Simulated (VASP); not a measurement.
**Be2B under changes of volume**

One of the cells (8.657 Å³/atom); the others are scaled copies at fixed shape and fractional positions:

```xyz
3
Lattice="0.0000 2.3505 2.3505 2.3505 0.0000 2.3505 2.3505 2.3505 0.0000" Properties=species:S:1:pos:R:3 pbc="T T T"
B     0.0000    0.0000    0.0000
Be    3.5257    3.5257    3.5257
Be    1.1752    1.1752    1.1752
```

* Program: VASP 6.6.1
* Functional: PBE
* Potentials or basis: VASP PAW PBE potentials, release 64 (B, Be)
* Cutoff: 520 eV
* k mesh: 10 × 10 × 10
* Occupations: fermi-dirac, width 0.05 eV
* Spin: no spin polarisation

| volume (Å³/atom) | energy over the lowest point (meV/atom) | pressure (GPa) |
| --- | --- | --- |
| 7.978 | 0.00 | -0.4 |
| 8.148 | ? | ? |
| 8.318 | 6.93 | -6.0 |
| 8.657 | 24.69 | -10.6 |
| 8.827 | 37.04 | -12.7 |
| 8.997 | 51.43 | -14.5 |

Question: What does the run at 8.148 Å³/atom give?

Answer: Energy over the lowest point 1.98 meV/atom; pressure -3.3 GPa.

Worked out: A Birch-Murnaghan fit of order 3 (a polynomial in V^(-2/3)) to the other rows has its minimum at 7.96 Å³/atom, just outside them, with B0 = V·E''(V) = 147 GPa and B' = 3.6. It gives 1.97 meV/atom at 8.148 Å³/atom, against the run's 1.98, and -dE/dV = -3.3 GPa, against -3.3.

Energies are extrapolated to zero smearing.

Cost: 6 timed runs behind this (PBE equation of state; inputs of 3 atoms) needed 3.6 to 6.8 s of wall time each (median 5.2 s), on one MPI rank of Intel Xeon 6975P-C (Granite Rapids). Launch command: `mpirun -np 1 vasp_std > vasp.out`. The hosts were shared with other jobs, which can slow a run.
